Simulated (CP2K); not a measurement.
CsBr:

```
Cs Br
1.0
     5.17749    0.00000    0.00000
     2.58874    4.48383    0.00000
     2.58874    1.49461    4.22740
Cs Br
1 1
Cartesian
  0.0000 0.0000 0.0000
  5.1775 2.9892 2.1137
```

The cell comes from a database or a generator and needn't be the stable form of this composition.

```yaml
Program: CP2K 2026.2
Task: single point
Functional: PBE
Potentials_or_basis: POTENTIAL_UZH Cs GTH-PBE-q9, Br GTH-PBE-q7; TZVP-MOLOPT-PBE-GTH basis
Density_cutoff: 6123 eV
k_mesh: 6 × 6 × 6
Occupations: fermi-dirac, width 0.05 eV
Spin: no spin polarisation
```

On this cell: pressure 0.6 GPa; largest force zero by symmetry; band gap on the k mesh 4.29 eV, direct.

The same run follows on a disturbed copy (atoms moved at random, drawn with an rms of 0.05 Å):

```xyz
2
Lattice="5.1775 0.0000 0.0000 2.5887 4.4838 0.0000 2.5887 1.4946 4.2274" Properties=species:S:1:pos:R:3 pbc="T T T"
Cs   -0.0038    0.0127    0.0174
Br    5.1725    2.9791    2.1094
```

Question: What changes?

Answer: The energy moves by +0.3 meV/atom; pressure 0.6 GPa; largest force 0.032 eV/Å; band gap on the k mesh 4.29 eV, direct.

Forces on the atoms (eV/Å):
```
Cs  -0.001 -0.023 -0.022
Br   0.001  0.023  0.022
```

Caveats: spin-orbit coupling is left out, which moves the levels of the heavy elements; the basis of atomic orbitals isn't converged, which shifts pressures, moduli and gaps.

Time and hardware: of two timed runs behind this (PBE single point; inputs of 2 atoms), the shorter took 19 s of wall time and the longer 23 s, on one thread of Arm Neoverse V1. Launch command: `OMP_NUM_THREADS=1 cp2k.psmp -i csbr_scf.inp -o csbr_scf.out`. The hosts were shared, so the times are rough.
